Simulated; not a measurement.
Method: DFT PBE, scalar-relativistic, plane waves, PAW. Settings: cutoff 420 eV, Γ-centred meshes spaced at most about 0.3 Å⁻¹, and about 0.25 Å⁻¹ or finer for metals (2π included), Gaussian smearing. No spin polarisation.

Each guess is relaxed in cell and atoms at zero pressure, on a coarse mesh first where it starts far from rest and then on a converged one. The steps can't lower the symmetry of the start, but it can rise. Energies are static (0 K, no zero-point motion).

This guess for SiNi3 (collinear spin from parallel moments) isn't its lowest structure:

```cif
data_structure
_symmetry_space_group_name_H-M 'I4/mmm'
_symmetry_Int_Tables_number 139
_cell_length_a 5.0935
_cell_length_b 5.0935
_cell_length_c 4.0362
_cell_angle_alpha 90.000
_cell_angle_beta 90.000
_cell_angle_gamma 90.000
_cell_volume 104.72
loop_
_atom_site_label
_atom_site_type_symbol
_atom_site_symmetry_multiplicity
_atom_site_Wyckoff_symbol
_atom_site_fract_x
_atom_site_fract_y
_atom_site_fract_z
_atom_site_occupancy
Si1 Si 2 b 0.00000 0.00000 0.50000 1
Ni1 Ni 4 c 0.00000 0.50000 0.00000 1
Ni2 Ni 2 a 0.00000 0.00000 0.00000 1
```

**Question.** Where does the relaxation end?

**Answer.** I4/mmm at 13.1 Å³/atom → Im-3m at 12.7 Å³/atom. Conventional cell: a = 4.670 Å. Around Si lie 6 Ni at 2.33 Å; around Ni lie 2 Si at 2.33 Å and 4 Ni at 2.33 Å.

```cif
data_structure
_symmetry_space_group_name_H-M 'P 1'
_symmetry_Int_Tables_number 1
_cell_length_a 4.0442
_cell_length_b 4.0442
_cell_length_c 4.0442
_cell_angle_alpha 109.471
_cell_angle_beta 109.471
_cell_angle_gamma 109.471
_cell_volume 50.92
loop_
_atom_site_label
_atom_site_type_symbol
_atom_site_fract_x
_atom_site_fract_y
_atom_site_fract_z
_atom_site_occupancy
Si1 Si 0.00000 0.00000 0.00000 1
Ni1 Ni 0.00000 0.50000 0.50000 1
Ni2 Ni 0.50000 0.00000 0.50000 1
Ni3 Ni 0.50000 0.50000 0.00000 1
```

**Question.** How far does this end lie above the lowest form of SiNi3 relaxed in the same way, and what is that form?

**Answer.** It lies 0.73 eV/atom above the lowest of the 6 forms computed, a structure that the Crystallography Open Database (COD) lists, of the Cu3Au (L1_2) type. Space group Pm-3m (No. 221), cubic, a = 3.506 Å. Si is surrounded by 12 Ni at 2.48 Å; Ni is surrounded by 4 Si at 2.48 Å and 8 Ni at 2.48 Å. That form has 10.8 Å³/atom and no gap on its mesh, nor has the guess's end. Counting Ni atoms around Si (those within 1.25 times the shortest such distance or 1.15 times the sum of covalent radii), the guess's end has Si 6 and the lowest form has Si 12.

A magnetic state wasn't ruled out in cells without spin, among them Pm-3m. Some candidate types were left out of the draw beforehand, so a known form may be missing.

The relaxation removes the tetragonal strain but keeps the topology: taken together, the Si and Ni sites of the Im-3m end form a simple cubic lattice, with six nearest neighbours per atom. The Cu3Au-type form instead orders the same atoms on a close-packed fcc lattice with twelve. Neither has nearest-neighbour Si–Si contacts, so the 0.73 eV/atom gap reflects packing rather than a failure to surround Si with Ni. The contacts in the open lattice shorten from 2.48 to 2.33 Å, as expected when fewer neighbours share the bonding electrons, but this doesn't make up for the lost Ni–Ni and Ni–Si bonding. Metallic cohesion, with Si p states mixing into the Ni d band, is only weakly directional and favours many neighbours, hence also the smaller volume of the lowest form. That form matches the known ordered structure of Ni3Si. The cubic end may well be a saddle point rather than a metastable phase, since simple cubic metals are often unstable to shear; phonons and elastic constants would be needed to decide.
